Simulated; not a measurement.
Nb3Si under changes of volume

One of the cells (18.788 Å³/atom); the others are scaled copies at fixed shape and fractional positions:

```xyz
4
Lattice="4.2200 0.0000 0.0000 0.0000 4.2200 0.0000 0.0000 0.0000 4.2200" Properties=species:S:1:pos:R:3 pbc="T T T"
Nb    2.1100    2.1100    0.0000
Nb    2.1100    0.0000    2.1100
Nb    0.0000    2.1100    2.1100
Si    0.0000    0.0000    0.0000
```

```yaml
Program: an electronic-structure code
Functional: PBE
Potentials_or_basis: built-in PAW
Cutoff: "420 eV (not typed: the program's choice for these potentials)"
k_mesh: 6 × 6 × 6
Occupations: fermi-dirac, width 0.05 eV
Spin: no spin polarisation
```

```tsv
volume (Å³/atom)	energy over the lowest point (meV/atom)	pressure (GPa)
17.661	0.00	-7.5
18.036	21.20	-10.4
18.412	?	?
18.788	82.50	-15.4
19.164	121.27	-17.5
19.539	164.65	-19.3
19.915	212.14	-21.0
```

Q: What does the run at 18.412 Å³/atom give?

A: Energy over the lowest point 48.94 meV/atom; pressure -13.1 GPa.

Worked out: A Birch-Murnaghan fit of order 3 (a polynomial in V^(-2/3)) to the other rows has no minimum within the range. It gives 48.93 meV/atom at 18.412 Å³/atom, against the run's 48.94, and -dE/dV = -13.1 GPa, against -13.1.

Energies are extrapolated to zero smearing.

Run times: 7 timed runs behind this (PBE single point; inputs of 4 atoms) took 1.6 to 2 s of wall time each (median 1.7 s), on one thread of Intel Xeon at 2.3 GHz. Launch command: `dft run input.yaml --threads 1 --pin off --max-ram 3584MiB --backend cpu --events-out ev --progress --plain --runs-dir out`. The hosts were shared, so the times are rough. The program was a development build.
